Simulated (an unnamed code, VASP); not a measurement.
## TiS in VASP and in the unnamed code

```xyz
2
Lattice="3.2205 0.0000 0.0000 -1.6102 2.7890 0.0000 0.0000 0.0000 3.1855" Properties=species:S:1:pos:R:3 pbc="T T T"
Ti    1.6102    0.9297    0.0000
S     0.0000    0.0000    1.5927
```

Alike in both runs: functional PBEsol; k mesh 15 × 15 × 14; occupations gaussian, width 0.1 eV; no spin polarisation.

The unnamed code relaxed the structure, and its values are those at the end. VASP's run is a single point on that final structure, the one shown.

```csv
,VASP,unnamed code
version,VASP 6.6.1,unnamed code
potentials or method,"VASP PAW PBE potentials, release 64 (Ti_sv, S)","scalar-relativistic, plane waves, PAW"
plane-wave cutoff (eV),520,420
valence electrons in the cell,18,18
```

The unnamed code gave:

| Item | Value |
| --- | --- |
| gap on the k mesh at the Fermi level (eV) | none |
| pressure (GPa) | 0.0 |

Task: Which values does VASP return?

Result: gap on the k mesh at the Fermi level (eV): none; pressure (GPa): 0.2.

A gap of «none» marks a metal or a gap that the smearing closes.

Caveats: the PAW data sets were made with another functional, which shifts forces and pressure a little (VASP).

Run times:

|  | VASP | unnamed code |
| --- | --- | --- |
| wall time | not given | 48 s |
| run on | 1 core | 1 thread |
| processor | Intel Xeon Platinum 8259CL (Skylake/Cascade Lake) | Arm Neoverse V1 |
| launch command | `mpirun -np 1 vasp_std > vasp.out` | `dft run input.yaml --threads 1 --pin off --max-ram 2560MiB --backend cpu --events-out ev --progress --plain --runs-dir out` |

Each time is that of a single run on a host shared with other jobs, which can slow it. The unnamed code's time covers its whole relaxation, of 5 steps. The unnamed code was a development build.
